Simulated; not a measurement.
The geometry is COD entry 9009698, unchecked; take it as a test cell.

Input and log of a run on InPt$_{3}$: DFT, PBE, all-electron LAPW, scalar-relativistic.

Command: `dft run input.yaml --threads 1 --pin off --max-ram 3072MiB --backend cpu --events-out ev --progress --plain --runs-dir out` The run took about 70 s on 1 thread of a shared machine.

```yaml
crystal:
  lattice:
    - [3.988, 0.0, 0.0]
    - [0.0, 3.988, 0.0]
    - [0.0, 0.0, 3.988]
  atoms:
    - { symbol: In, position: [0.0, 0.0, 0.0] }
    - { symbol: Pt, position: [0.5, 0.5, 0.0] }
    - { symbol: Pt, position: [0.0, 0.5, 0.5] }
    - { symbol: Pt, position: [0.5, 0.0, 0.5] }
kpoints:
  mp_grid: { grid: [10, 10, 10] }
  band_path:
    path:
      - [0.0, 0.0, 0.0]
      - [0.0, 0.5, 0.0]
      - [0.5, 0.5, 0.0]
      - [0.0, 0.0, 0.0]
      - [0.5, 0.5, 0.5]
      - [0.0, 0.5, 0.0]
      - [0.5, 0.5, 0.5]
      - [0.5, 0.5, 0.0]
    npoints: 8
scf:
  occupations: { method: fermi_dirac, width: 0.05 }
hamiltonian:
  xc: pbe
  pseudopotentials: { kind: all_electron, lapw: { basis_error: 0.0005 } }
output:
  forces: true
  stress: true
  eigenvalues: true
  populations: true
  dos: { projected: true, de: 0.2, e_range: [-14, 8] }
```

Output:

```
In: projections on atomic orbitals take those of the free atom 1s2 2s2 2p6 3s2 3p6 3d10 4s2 4p6 4d10 5s2 5p1, of charge +0.00 (hamiltonian.pseudopotentials.projection_atoms)
Pt: projections on atomic orbitals take those of the free atom 1s2 2s2 2p6 3s2 3p6 3d10 4s2 4p6 4d10 4f14 5s2 5p6 5d9 6s1, of charge +0.00 (hamiltonian.pseudopotentials.projection_atoms)
LAPW: plane waves up to 8.561 Å⁻¹, error target 5.0e-4 eV per atom; small_component_spin mean_spin; In in spheres of 1.410 Å, 21 of its electrons in bands, Dirac shells []; Pt in spheres of 1.410 Å, 42 of its electrons in bands, Dirac shells []
Engine: dft
Pseudopotentials: kind: all_electron
Pseudopotential: In, LAPW, valence charge 21, Koelling and Harmon's equation, gaussian nucleus
Pseudopotential: Pt, LAPW, valence charge 42, Koelling and Harmon's equation, gaussian nucleus
Functional definition: PBE
  parameter kappa = 0.804
  parameter beta = 0.06672455060314922
  exchange = pbe_x(kappa = kappa, mu = beta*pi^2/3)
  correlation = pbe_c(beta = beta)
Crystal: 4 atoms, lattice volume = 63.426 Å³
Basis set: ecut = 279.244486369336 eV, 691 PW (Γ), exchange–correlation at level 2
Bands: 89, of which v1, the nominal top of the filled ones, is band 74 counted from 1 (73 counted from 0)
Symmetry: 48 space group operations
Space group: Pm-3m (ITA 221), of the structure as read, at distance tolerance 4.0e-5 Å
k-points: 56 of 1000
Non-local potential: In, projectors of the file, none
Non-local potential: Pt, projectors of the file, none
Initial density: superposition of atomic densities (chi_scale 0.1, normalization cell, long waves kept (reshape's long-wave potential 0.00 eV rms))
Initial wavefunctions: plane waves of lowest kinetic energy (no species holds an atomic orbital)
Functional: x = pbe(κ = 0.804, μ = 0.2195149727645171), c = pbe(β = 0.06672455060314922)
iter 1 solved again at ethr=1.83e-4 eV; its pass at ethr=1.00e-1 eV (dr2=2.69e-1 eV) is discarded
SCF iter   1: F=—  HF=-1662920.293215 eV  |F-HF|=—  |Δ(HF+E_count)|=         —  Δρ=2.66e-2  dr2=2.69e-1  ethr=1.83e-4  ⟨swp⟩=2.9  Hψ=31337  notcnv=0
preconditioner: auto → Kerker (q_TF=auto, 3.139 Å⁻¹)  [metal: Δε(μ)=0.008 eV  Ē_g=15.927 eV  σ=0.050 eV  W_gap=0.04  n_scr=26 (ndim 8)  ℏωp=30.6 eV  f_vac=0.000  D(μ)=2.70/eV (n_scr^D=26)]
SCF iter   2: F=—  HF=-1662919.489375 eV  |F-HF|=—  |Δ(HF+E_count)|=   8.04e-1  Δρ=1.25e-2  dr2=2.22e-1  ethr=1.83e-4  ⟨swp⟩=2.6  Hψ=15302  notcnv=0
SCF iter   3: F=—  HF=-1662919.305790 eV  |F-HF|=—  |Δ(HF+E_count)|=   1.84e-1  Δρ=8.83e-3  dr2=6.59e-2  ethr=1.51e-4  ⟨swp⟩=2.0  Hψ=14946  notcnv=0
SCF iter   4: F=—  HF=-1662919.290990 eV  |F-HF|=—  |Δ(HF+E_count)|=         —  Δρ=4.96e-3  dr2=3.27e-2  ethr=4.48e-5  ⟨swp⟩=2.0  Hψ=14035  notcnv=0
the basis was enlarged: its passes take 1.7 MiB over the memory plan, 1 of 1 planned eigensolver slots
SCF iter   5: F=—  HF=-1662919.284244 eV  |F-HF|=—  |Δ(HF+E_count)|=   6.75e-3  Δρ=2.43e-3  dr2=8.50e-3  ethr=2.23e-5  ⟨swp⟩=2.0  Hψ=14099  notcnv=0
iter 6 solved again at ethr=4.93e-7 eV; its pass at ethr=5.78e-6 eV (dr2=7.24e-4 eV) is discarded
SCF iter   6: F=—  HF=-1662919.284045 eV  |F-HF|=—  |Δ(HF+E_count)|=   1.99e-4  Δρ=6.50e-4  dr2=7.24e-4  ethr=4.93e-7  ⟨swp⟩=2.0  Hψ=24535  notcnv=0
SCF iter   7: F=—  HF=-1662919.282944 eV  |F-HF|=—  |Δ(HF+E_count)|=   1.10e-3  Δρ=4.42e-4  dr2=1.32e-4  ethr=4.92e-7  ⟨swp⟩=2.0  Hψ=14392  notcnv=0
SCF iter   8: F=—  HF=-1662919.282959 eV  |F-HF|=—  |Δ(HF+E_count)|=   1.54e-5  Δρ=1.89e-4  dr2=3.30e-5  ethr=8.95e-8  ⟨swp⟩=2.1  Hψ=14396  notcnv=0
SCF iter   9: F=—  HF=-1662919.282953 eV  |F-HF|=—  |Δ(HF+E_count)|=   6.11e-6  Δρ=5.14e-5  dr2=1.97e-6  ethr=2.25e-8  ⟨swp⟩=2.0  Hψ=14393  notcnv=0
SCF iter  10: F=—  HF=-1662919.282953 eV  |F-HF|=—  |Δ(HF+E_count)|=   8.15e-8  Δρ=1.97e-5  dr2=2.52e-7  ethr=1.34e-9  ⟨swp⟩=2.0  Hψ=14395  notcnv=0
SCF iter  11: F=-1662919.282953 eV  HF=-1662919.282953 eV  |F-HF|=6.61e-8  |Δ(HF+E_count)|=   6.75e-9  Δρ=6.93e-6  dr2=3.86e-8  ethr=1.71e-10  ⟨swp⟩=2.0  Hψ=14393  notcnv=0
SCF 1 converged in 11 iterations: F = -1662919.282953 eV  dr2 = 3.86e-8
NSCF: frozen V_eff on 57 k-points
SCF converged after 11 iterations
Free energy (F): -1662919.282953 eV
Harris-Foulkes:  -1662919.282953 eV  (|F-HF|=6.61e-8)
Internal energy: -1662919.260015 eV  (E = F + TS)
E sigma→0 (E₀):  -1662919.271484 eV
Entropy (-TS):   -0.022938 eV (-5.735 meV/atom)
Fermi energy:    26.241573 eV
--- Per-component energies (eV) ---
  E_band       = -10490.815599
  E_kinetic    = 1874663.355160
  E_xc         = -33439.696689
  E_electrostatic = -3504142.918486  (all electrons and nuclei)
  E_smearing   = -0.022938  (= −TS)
  E_closure    = 0.000000  (closes the sum)
  E_atoms      = -1662897.079655  (free atoms, spherical and without spin; not in F)
  Σ components = -1662919.282953   (vs F -1662919.282953, Δ=0.00e0)
  Basis errors (estimates in eV, not in F): energy 9.9e-5 per atom: plane waves 7.9e-5 (5.7e-5 summed), levels above the bands 6.7e-144, relativity 2.2e-8, radial functions 2.0e-5, core shells 1.1e-7; eigenvalues (radial functions only) 1.7e-6; not estimated: angular momenta, meshes, grids; target (lapw.basis_error) 5.0e-4; muffin-tin radii In 1.410 Å, Pt 1.410 Å
--- Forces (eV/Å), atoms counted from 1 ---
  atom   1  In    -0.00000000    -0.00000000     0.00000000
  atom   2  Pt    -0.00000000     0.00000000    -0.00000000
  atom   3  Pt    -0.00000000     0.00000000     0.00000000
  atom   4  Pt    -0.00000000    -0.00000000     0.00000000
  max |Σ_I F_I| component: 5.98e-30 eV/Å
--- Stress (GPa, compression-positive) ---
       10.115045       0.000000       0.000000
        0.000000      10.115045       0.000000
        0.000000       0.000000      10.115045
  P = ⅓ Tr σ = 10.1150 GPa (101.150 kbar)
--- Band table (eV; the first three rows and the last of 56) ---
  k-point 0: bands = ["-276.6984", "-276.6984", "-276.6984", "-276.6984", "-276.6984", "-276.6984", "-276.6796", "-276.6796", "-276.6796", "-276.6704", "-276.6704", "-276.6704", "-276.6364", "-276.6364", "-276.6364", "-88.8302", "-71.9164", "-71.8903", "-71.8903", "-47.3280", "-47.3280", "-47.3280", "-40.4447", "-40.4447", "-40.4447", "-40.4396", "-40.4380", "-40.4380", "-40.4077", "-40.4077", "-40.4077", "-40.4071", "-40.4071", "-40.4071", "-40.4019", "-40.4019", "-40.4019", "-40.4015", "-40.4015", "-40.4015", "-40.3845", "-40.3845", "-40.3845", "-26.2844", "-26.2844", "-26.2844", "-26.1182", "-26.1182", "-26.1182", "-26.0173", "-26.0173", "-26.0173", "11.8323", "11.8323", "11.8948", "11.8948", "11.8948", "15.6542", "19.5450", "21.0379", "21.0379", "21.0379", "21.2247", "21.2247", "24.1987", "24.1987", "24.1987", "25.4016", "25.4016", "26.2581", "26.5664", "26.5664", "26.5664", "26.7567", "26.7567", "26.7567", "32.0056", "33.3535", "33.3535", "35.4938", "35.4938", "35.4938", "37.0571", "37.0571", "37.0571", "40.5471", "43.6707", "43.6707", "44.8149"]
  k-point 1: bands = ["-276.6984", "-276.6984", "-276.6984", "-276.6984", "-276.6984", "-276.6984", "-276.6796", "-276.6796", "-276.6796", "-276.6704", "-276.6704", "-276.6704", "-276.6364", "-276.6364", "-276.6364", "-88.8302", "-71.9158", "-71.8908", "-71.8903", "-47.3281", "-47.3280", "-47.3280", "-40.4447", "-40.4447", "-40.4447", "-40.4396", "-40.4381", "-40.4380", "-40.4077", "-40.4077", "-40.4077", "-40.4071", "-40.4071", "-40.4071", "-40.4019", "-40.4019", "-40.4019", "-40.4015", "-40.4015", "-40.4015", "-40.3845", "-40.3845", "-40.3845", "-26.2807", "-26.2807", "-26.2782", "-26.1192", "-26.1192", "-26.1184", "-26.0242", "-26.0201", "-26.0201", "11.8391", "11.8462", "11.8964", "11.9010", "11.9010", "15.7753", "19.6217", "21.0563", "21.0831", "21.0831", "21.1566", "21.3145", "24.0175", "24.0175", "24.1538", "25.2302", "25.3942", "25.9943", "25.9943", "26.0902", "26.1494", "26.7570", "27.5165", "27.5165", "32.0468", "33.3115", "33.6254", "35.5622", "35.5622", "35.8617", "36.6976", "37.0682", "37.0682", "40.6844", "43.6561", "44.3766", "44.6727"]
  k-point 2: bands = ["-276.6984", "-276.6984", "-276.6984", "-276.6984", "-276.6984", "-276.6984", "-276.6796", "-276.6796", "-276.6796", "-276.6704", "-276.6704", "-276.6704", "-276.6364", "-276.6364", "-276.6364", "-88.8302", "-71.9142", "-71.8925", "-71.8903", "-47.3281", "-47.3280", "-47.3280", "-40.4447", "-40.4447", "-40.4447", "-40.4395", "-40.4382", "-40.4380", "-40.4077", "-40.4077", "-40.4077", "-40.4072", "-40.4072", "-40.4071", "-40.4019", "-40.4018", "-40.4018", "-40.4015", "-40.4015", "-40.4015", "-40.3845", "-40.3845", "-40.3845", "-26.2705", "-26.2705", "-26.2602", "-26.1224", "-26.1224", "-26.1191", "-26.0441", "-26.0274", "-26.0274", "11.8567", "11.8826", "11.9007", "11.9173", "11.9173", "16.1341", "19.8251", "20.9292", "21.1066", "21.2090", "21.2090", "21.5769", "23.6323", "23.6323", "24.0349", "24.6259", "25.3167", "25.3526", "25.4070", "25.4070", "25.8529", "26.7578", "28.5656", "28.5656", "31.5131", "33.1968", "34.9030", "35.3731", "35.3731", "35.9883", "36.6790", "37.4649", "37.4649", "41.0676", "43.2855", "44.2067", "44.4700"]
  k-point 55: bands = ["-276.6984", "-276.6984", "-276.6984", "-276.6984", "-276.6984", "-276.6984", "-276.6796", "-276.6796", "-276.6796", "-276.6704", "-276.6704", "-276.6704", "-276.6364", "-276.6364", "-276.6364", "-88.8302", "-71.8989", "-71.8989", "-71.8989", "-47.3283", "-47.3283", "-47.3283", "-40.4457", "-40.4457", "-40.4427", "-40.4386", "-40.4386", "-40.4386", "-40.4083", "-40.4083", "-40.4083", "-40.4066", "-40.4066", "-40.4066", "-40.4023", "-40.4023", "-40.4023", "-40.4010", "-40.4010", "-40.4010", "-40.3855", "-40.3841", "-40.3841", "-26.3714", "-26.2536", "-26.2536", "-26.2536", "-26.0343", "-26.0343", "-26.0254", "-26.0254", "-26.0254", "11.8344", "11.8344", "11.8344", "12.0391", "12.0391", "18.3527", "20.4126", "20.4126", "20.4126", "22.6428", "22.6428", "22.6428", "24.1493", "24.1493", "24.1493", "24.2328", "24.2328", "24.2328", "24.7080", "24.7080", "25.9306", "26.3174", "26.3174", "26.3174", "29.4828", "30.5609", "30.5609", "30.5609", "39.8581", "39.8581", "39.8581", "40.2692", "42.2912", "42.2912", "42.2912", "44.3009", "44.3009"]
--- Löwdin populations: 4 sites ---
  site symbol       q [e]
     0     In     49.4121
     1     Pt     77.7389
     2     Pt     77.7389
     3     Pt     77.7389
  spilling = 0.001312 (of n_electrons = 283.000000)
```

Spin polarisation is left out, and whether a magnetic state lies lower isn't shown here.
